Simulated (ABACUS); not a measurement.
Runs of ABACUS 3.10.1 on P. It takes space group Cmce (No. 64, orthorhombic). The conventional cell has a = 3.295 Å, b = 10.930 Å, c = 4.544 Å, α = 90.00°, β = 90.00°, γ = 90.00°. P (site symmetry m) is surrounded by 3 P at 2.20 to 2.25 Å. 

```tsv
task	level	potentials or basis	cell	k mesh	cutoff (eV)	max steps of the relaxation	force threshold	optimiser	stress threshold	SCF threshold on the density	gap on the mesh (eV)	pressure (GPa)	relaxed volume (Å³/atom)	largest force (eV/Å)
relaxation of cell and atoms	LDA-PW92	PseudoDojo NC SR 0.4.1 LDA stringent, plane waves	relaxed	6 × 6 × 5	667	60	0.01 eV/Å	cg	0.5 kbar	1e-08	none	0.0	17.21	0.01
single point	PBE	PseudoDojo NC SR 0.4.1 PBE standard, TZDP LCAO (the cutoffs set its grid)	as given	7 × 7 × 6	1361	-	-	-	-	1e-07	0.28	(b)	-	0.44
relaxation of cell and atoms	r2SCAN	SG15 ONCV 1.2 PBE, plane waves	relaxed	5 × 5 × 4	939	-	0.01 eV/Å	ASE FIRE	-	1e-08	(a)	0.0	20.59	0.01
single point	PBE	PseudoDojo NC SR 0.4.1 PBE standard, plane waves	as given	8 × 8 × 6	599	-	-	-	-	1e-08	0.09	2.1	-	0.35
single point	LDA-PW92	PseudoDojo NC SR 0.4.1 LDA stringent, plane waves	as given	6 × 6 × 5	667	-	-	-	-	1e-08	none	-2.3	-	0.17
relaxation of cell and atoms	PBE	PseudoDojo NC SR 0.4.1 PBE standard, TZDP LCAO (the cutoffs set its grid)	relaxed	7 × 7 × 6	1361	60	0.005 eV/Å	cg	0.2 kbar	1e-07	-	0.0	20.86	-
single point	OLYP	PseudoDojo NC SR 0.4.1 PBE standard, plane waves	as given	6 × 6 × 5	599	-	-	-	-	1e-08	0.28	2.0	-	0.18
single point	r2SCAN	SG15 ONCV 1.2 PBE, plane waves	as given	5 × 5 × 4	939	-	-	-	-	1e-08	0.56	1.4	-	0.21
```

Alike in all rows: no spin polarisation; smearing fermi-dirac 0.05 eV.

Fill in the values left out.

(a) 0.55; (b) 2.5.

Caveats: an odd mesh through Γ misses points on the zone boundary, where band edges often lie (some runs); the potentials were made for another functional, which shifts forces and pressure (some runs); the atomic orbitals were generated for these runs and aren't a published set (some runs); the basis of atomic orbitals isn't converged, which shifts pressures, moduli and gaps (some runs); the volume moved by over 15 % (some runs).

A gap of «none» marks a metal or a gap under the smearing width.

Not every run made on this cell is shown here.

Timing: 8 timed runs behind this (inputs of 4 atoms) took 11 s to 10 min of wall time each (median 28 s), on 4 MPI ranks of various AMD EPYC and Intel Xeon processors. Among them: LDA-PW92 band structure, 11 s; PBE single point, 16 s; PBE band structure, 25 s; r2SCAN band structure, 30 s; LDA-PW92 cell relaxation, 4 min; r2SCAN cell relaxation, 10 min. The times give a sense of scale, and aren't a controlled comparison. The hosts were shared with other jobs, which can slow a run.
